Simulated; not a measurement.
GdMg:

```
Gd Mg
1.0
     3.82400    0.00000    0.00000
     0.00000    3.82400    0.00000
     0.00000    0.00000    3.82400
Gd Mg
1 1
Direct
  0.00000 0.00000 0.00000
  0.50000 0.50000 0.50000
```

Base run:

```yaml
Program: an electronic-structure code
Functional: PBE
Potentials_or_basis: built-in PAW
Cutoff: "420 eV (not typed: the program's choice for these potentials)"
k_mesh: 6 × 6 × 6
Occupations: fermi-dirac, width 0.05 eV
Spin: collinear spin, ferromagnetic start
Starting_moments: "[8.8, 0.0] μB"
Fixed_moment: 8.8 μB
```

Its results: pressure 1.2 GPa; site moments Gd +7.66; Mg +0.22 μB.

Question: The run is repeated on the same cell with these changes: fixed moment from 8.8 μB to 3.5 μB; moments at the start from [8.8, 0.0] to [3.5, 0.0]. What comes out?

Answer: Pressure 5.0 GPa; site moments Gd +5.73; Mg -0.65 μB.

Caveats: the total moment is fixed, so each spin has its own Fermi level; the thresholds are loose for stress.

Time and hardware: of two timed runs behind this (PBE single point; inputs of 2 atoms), the shorter took 3.5 s of wall time and the longer 7.6 s, on 2 threads of Arm Neoverse N1. The hosts were shared, and the program was a development build.
